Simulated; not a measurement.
Input of a run:

Contents of input.yaml:

```yaml
crystal:
  lattice:
    - [2.0273717651, 1.1705036343, 6.6343427726]
    - [-2.0273717651, 1.1705036343, 6.6343427726]
    - [0.0, -2.3410072687, 6.6343427726]
  atoms:
    - { symbol: In, position: [0.499753, 0.499753, 0.499753] }
    - { symbol: Ga, position: [0.999781, 0.999781, 0.999781] }
    - { symbol: P, position: [0.370042, 0.370042, 0.370042] }
    - { symbol: P, position: [0.880425, 0.880425, 0.880425] }
hamiltonian:
  xc: pbesol
  pseudopotentials: { kind: paw }
kpoints:
  mp_grid: { grid: [8, 8, 8] }
scf:
  occupations: { method: fermi_dirac, width: 0.05 }
output:
  forces: true
  stress: true
  eigenvalues: true
relax:
  f_tol: 0.01
  max_steps: 40
  cell: { stress_tol: 0.05, p_target: 20.0 }
```

Potentials or basis: built-in PAW.

Run with:

```bash
$ dft run input.yaml --threads 2 --pin off --max-ram 5632MiB --backend cpu --events-out ev --progress --plain --runs-dir out
```

Estimate the space group after relaxing (to 0.05 Å).

R3m (No. 160).

Predict the relaxed volume.

18.93 Å³/atom.

What does it give for the relaxed cell?

a = 6.582 Å, b = 6.582 Å, c = 6.582 Å, α = 33.11°, β = 33.11°, γ = 33.11°.

What does it give for the band gap on the k mesh?

0.85 eV, indirect (least direct gap 1.42 eV).

Step by step:
| step | energy change (eV) | largest force (eV/Å) | volume (Å³) |
| --- | --- | --- | --- |
| 1 | 0.0000 | 0.0560 | 94.46 |
| 2 | 0.2661 | 0.5141 | 81.30 |
| 3 | 1.0209 | 0.1292 | 73.89 |
| 4 | 0.7446 | 0.0236 | 75.92 |
| 5 | 0.7660 | 0.0106 | 75.75 |
| 6 | 0.7671 | 0.0006 | 75.74 |
| 7 | 0.7706 | 0.0005 | 75.74 |

Caveat: the volume moved by over 15 %; the plane-wave basis is chosen anew once the cell has moved, so the energies of steps on either side of that aren't comparable; spin-orbit coupling is left out, which moves the levels of the heavy elements; the PAW data sets come from PBE, with cores solved anew for the run's functional, which leaves a small shift of forces and pressure. A k mesh can miss the band edges.

Time and hardware: the PBEsol cell relaxation behind this (4 atoms in its input) needed 48 s on 2 threads of Intel Xeon Platinum 8259CL (Skylake/Cascade Lake), with a peak memory of 0.52 GiB. The host was shared, so the time is rough. The program was a development build.
